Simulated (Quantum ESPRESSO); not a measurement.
The system is AgI.

```
CELL_PARAMETERS angstrom
0.00000 3.23650 3.23650
3.23650 0.00000 3.23650
3.23650 3.23650 0.00000
ATOMIC_POSITIONS crystal
I 0.75000 0.75000 0.75000
Ag 0.00000 0.00000 0.00000
```

Measurements of this composition are mostly on another form, of space group No. 229.

Base run:

- Program: Quantum ESPRESSO 7.5
- Functional: LDA
- Potentials or basis: PseudoDojo 0.4.1 SR LDA standard
- Cutoff: 1170 eV
- Density cutoff: 4680 eV
- k mesh: 7 × 7 × 7
- Occupations: fermi-dirac, width 0.05 eV
- Spin: no spin polarisation

Its results: band gap on the k mesh 1.05 eV, direct; pressure -2.0 GPa.

The run is repeated on the same cell with these changes: functional from LDA to PBE; potentials or basis from PseudoDojo 0.4.1 SR LDA standard to PseudoDojo 0.4.1 SR PBE standard; cutoff from 1170 eV to 1116 eV; density cutoff from 4680 eV to 4463 eV. What comes out?

Band gap on the k mesh 1.34 eV, direct; pressure 2.2 GPa.

Caveats: spin-orbit coupling is left out, which moves the levels of the heavy elements.

Wall time of the runs with 2 atoms in the input: PBE band structure, 1.9 min; LDA band structure, 2.4 min. They ran on one thread of Arm Neoverse V1. Each time covers all that its run computed. The hosts were shared, so the times are rough.
